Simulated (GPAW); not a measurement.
Set up this calculation in GPAW 26.7.0, as an ASE script.

- Task: single point
- Functional: PBE
- Potentials or basis: GPAW PAW data sets (gpaw-data 1.2.1)
- Cutoff: 600 eV
- Basis: pw
- k mesh: 7 × 7 × 7
- Occupations: fermi-dirac, width 0.05 eV
- Spin: no spin polarisation
- Maxiter: 150

RbCl:

```xyz
2
Lattice="3.9360 0.0000 0.0000 0.0000 3.9360 0.0000 0.0000 0.0000 3.9360" Properties=species:S:1:pos:R:3 pbc="T T T"
Rb    0.0000    0.0000    0.0000
Cl    1.9680    1.9680    1.9680
```

Measurements of this composition are mostly on another form, of space group No. 225.

These files were run (other wordings do the same):

run.py

```python
from ase import Atoms
from ase.dft.bandgap import bandgap
from ase.io import write
from ase.units import GPa
from gpaw import GPAW, PW

atoms = Atoms(['Rb', 'Cl'],
              cell=[[3.93597051, 0.0, 0.0],
                    [0.0, 3.93597051, 0.0],
                    [0.0, 0.0, 3.93597051]],
              scaled_positions=[[0.0, 0.0, 0.0],
                                [0.5, 0.5, 0.5]],
              pbc=True)

calc = GPAW(mode=PW(600),
            xc='PBE',
            kpts={'size': (7, 7, 7), 'gamma': True},
            occupations={'name': 'fermi-dirac', 'width': 0.05},
            nbands=16,
            convergence={'density': 1e-05, 'energy': 1e-05},
            maxiter=150,
            txt='gpaw.txt')
atoms.calc = calc
energy = atoms.get_potential_energy()
forces = atoms.get_forces()
stress = atoms.get_stress()
calc.write('gs.gpw')
write('result.traj', atoms)
print(f'Energy: {energy:.6f} eV')
print('Forces (eV/A):')
print(forces.round(4))
print('Stress (GPa):', (stress / GPa).round(3))
print('Fermi level:', round(calc.get_fermi_level(), 4), 'eV')
print(f'Gap: {bandgap(calc)[0]:.4f} eV, direct: {bandgap(calc, direct=True)[0]:.4f} eV')
```

Potentials or basis: GPAW PAW data sets (gpaw-data 1.2.1), pw.

Command:

```console
$ OMP_NUM_THREADS=1 python run.py
```

It gave:

| Quantity | Value |
| --- | --- |
| Pressure | 0.9 GPa |
| Band gap on the k mesh | 4.99 eV, indirect (least direct gap 5.06 eV) |

Caveat: an odd mesh through Γ misses points on the zone boundary, where band edges often lie.

It took 18 s on 1 thread of Intel(R) Xeon(R) Platinum 8375C CPU @ 2.90GHz (Ice Lake), on a shared host, peak memory 0.16 GiB.
